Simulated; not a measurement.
Write the native input for the program that does the following.

* Task: Born charges and dielectric tensor
* Functional: PBE
* Potentials or basis: built-in PAW
* Cutoff: 420 eV (not typed: the program's choice for these potentials)
* k mesh: 6 × 6 × 4
* Occupations: fixed
* Spin: no spin polarisation

Crystal: ZrBrN.

```
Zr Br N
1.0
     3.61974    0.00000    0.00000
     0.00000    4.11929    0.00000
     0.00000    0.00000    9.02239
Zr Br N
2 2 2
Direct
  0.50000 0.00000 0.90199
  0.00000 0.50000 0.09801
  0.50000 0.50000 0.32986
  0.00000 0.00000 0.67014
  0.50000 0.50000 0.96949
  0.00000 0.00000 0.03051
```

The cell is a database's computed one.

The input as run:

input.yaml

```yaml
crystal:
  lattice:
    - [3.61973778, 0.0, 0.0]
    - [0.0, 4.11929166, 0.0]
    - [0.0, 0.0, 9.02238691]
  atoms:
    - { symbol: Zr, position: [0.5, 0.0, 0.9019942] }
    - { symbol: Zr, position: [0.0, 0.5, 0.0980058] }
    - { symbol: Br, position: [0.5, 0.5, 0.32985968] }
    - { symbol: Br, position: [0.0, 0.0, 0.67014032] }
    - { symbol: "N", position: [0.5, 0.5, 0.96948779] }
    - { symbol: "N", position: [0.0, 0.0, 0.03051221] }
hamiltonian:
  xc: pbe
  pseudopotentials: { kind: paw }
kpoints:
  mp_grid: { grid: [6, 6, 4] }
scf:
  occupations: { method: fixed }
output:
  eigenvalues: true
dielectric:
  method: response
```

Potentials or basis: built-in PAW.

Command:

```sh
$ dft run input.yaml --threads 2 --pin off --max-ram 5632MiB --backend cpu --events-out ev --progress --plain --runs-dir out
```

It gave:

```json
{
 "Band gap on the k mesh": "1.82 eV, direct",
 "Electronic dielectric tensor (diagonal)": "6.70, 5.92, 3.87",
 "Born charges (mean of the diagonal)": "Zr +4.82; Br -1.05; N -3.77 e"
}
```

It took 110 s on 2 threads of Intel(R) Xeon(R) Platinum 8375C CPU @ 2.90GHz (Ice Lake) (shared host), peak memory 1.7 GiB.
